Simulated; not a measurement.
This run on RbCaH3 needs a look.

Contents of input.yaml:

```yaml
crystal:
  lattice:
    - [4.547, 0.0, 0.0]
    - [0.0, 4.547, 0.0]
    - [0.0, 0.0, 4.547]
  atoms:
    - { symbol: Rb, position: [0.0, 0.0, 0.0] }
    - { symbol: Ca, position: [0.5, 0.5, 0.5] }
    - { symbol: H, position: [0.5, 0.5, 0.0] }
    - { symbol: H, position: [0.5, 0.0, 0.5] }
    - { symbol: H, position: [0.0, 0.5, 0.5] }
hamiltonian:
  xc: r2scan
  pseudopotentials: { kind: paw }
kpoints:
  mp_grid: { grid: [6, 6, 6] }
scf:
  occupations: { method: fermi_dirac, width: 0.05 }
  max_iter: 60
output:
  forces: true
  stress: true
  eigenvalues: true
relax:
  f_tol: 0.01
  max_steps: 40
  cell: { stress_tol: 0.05 }
basis:
  ecutwfc: "80 eV"
```

Potentials or basis: built-in PAW.

The run is started by

```bash
$ dft run input.yaml --threads 2 --pin off --max-ram 5632MiB --backend cpu --events-out ev --progress --plain --runs-dir out
```

Output:

```text
Warning: basis.ecutwfc = 80 eV is below the records' recommended 500 eV, and the density's cutoff is lower with it unless basis.ecutrho_ratio is high enough to keep the records' density cutoff: compare with a run at a higher cutoff
Warning: RAYON_NUM_THREADS=2 ignored (pool sized by the plan → 2); use --threads N
The last accepted step is kept in <dir> (removed where the run ends without a failure and the disk answers)
Engine: dft, x86_64-unknown-linux-gnu
Pseudopotentials: kind: paw
Pseudopotential: Rb, paw, valence charge 9, recommended cutoff 500 eV (meta_gga), Rb.paw
Pseudopotential: Ca, paw, valence charge 10, recommended cutoff 500 eV (meta_gga), Ca.paw
Pseudopotential: H, paw, valence charge 1, recommended cutoff 500 eV (meta_gga), H.paw
Functional definition: r2SCAN
  parameter k0 = 0.174
  parameter k1 = 0.065
  parameter a1 = 4.9479
  exchange = r2scan_x(k0 = k0, k1 = k1, a1 = a1)
  correlation = r2scan_c
Crystal: 5 atoms, lattice volume = 94.010 Å³
Basis set: ecut = 80 eV, 147 PW (Γ), exchange–correlation on 60×60×60 points (64 copies of the dense FFT grid, shifted against one another)
[... 147 lines left out ...]
  Σ components = -5052.614614   (vs F -5052.614614, Δ=0.00e0)
--- Forces (eV/Å), atoms counted from 1 ---
  atom   1  Rb     0.00000000    -0.00000000    -0.00000000
  atom   2  Ca    -0.00000000    -0.00000000    -0.00000000
  atom   3  H      0.00000000    -0.00000000    -0.00000000
  atom   4  H      0.00000000    -0.00000000    -0.00000000
  atom   5  H     -0.00000000     0.00000000     0.00000000
  max |Σ_I F_I| component: 1.92e-29 eV/Å
--- Stress (GPa, compression-positive) ---
       -0.045763       0.000000      -0.000000
        0.000000      -0.045763       0.000000
       -0.000000       0.000000      -0.045763
  P = ⅓ Tr σ = -0.0458 GPa (-0.458 kbar)
[... 5 lines left out ...]
--- Relaxed structure (7 steps of the walk, 6 accepted, 4 SCFs on fresh bases) ---
  F+E_penalty+E_count = -5052.61461367 eV   max|allowed force component| = 1.509e-29 eV/Å   (the final SCF, on the basis selected at the relaxed cell)
  cell:  # Å, volume = 92.8241 Å³
    - [4.52779647130787, 1.5664230214349517e-32, 2.0543252740130515e-33]
    - [1.5664230214349517e-32, 4.52779647130787, 4.108650548026103e-33]
    - [2.0543252740130515e-33, 4.108650548026103e-33, 4.52779647130787]
  atoms:
    - { symbol: Rb, position: [-2.0083923276867835e-47, -7.463755703291548e-48, -2.247152254754445e-48] }
    - { symbol: Ca, position: [0.49999999999999994, 0.49999999999999994, 0.49999999999999994] }
    - { symbol: H, position: [0.49999999999999994, 0.49999999999999994, -5.131708243377016e-49] }
    - { symbol: H, position: [0.49999999999999994, -2.232293085869002e-47, 0.49999999999999994] }
    - { symbol: H, position: [-7.569269658981098e-48, 0.49999999999999994, 0.49999999999999994] }
```

Question: What happened, and what is wrong with the input?

Answer: The calculation finished and met its thresholds. The input holds a flaw that was put in on purpose: a cutoff far too low (basis.ecutwfc = 80 eV). The program doesn't stop on it, so the numbers can't be trusted though the run ends normally.

Cost: of two timed runs behind this (r2SCAN cell relaxation; inputs of 5 atoms), the shorter took 5 s of wall time and the longer 11 s, on 2 threads of AMD EPYC 7R43 (Zen 3). The hosts were shared, and the program was a development build.
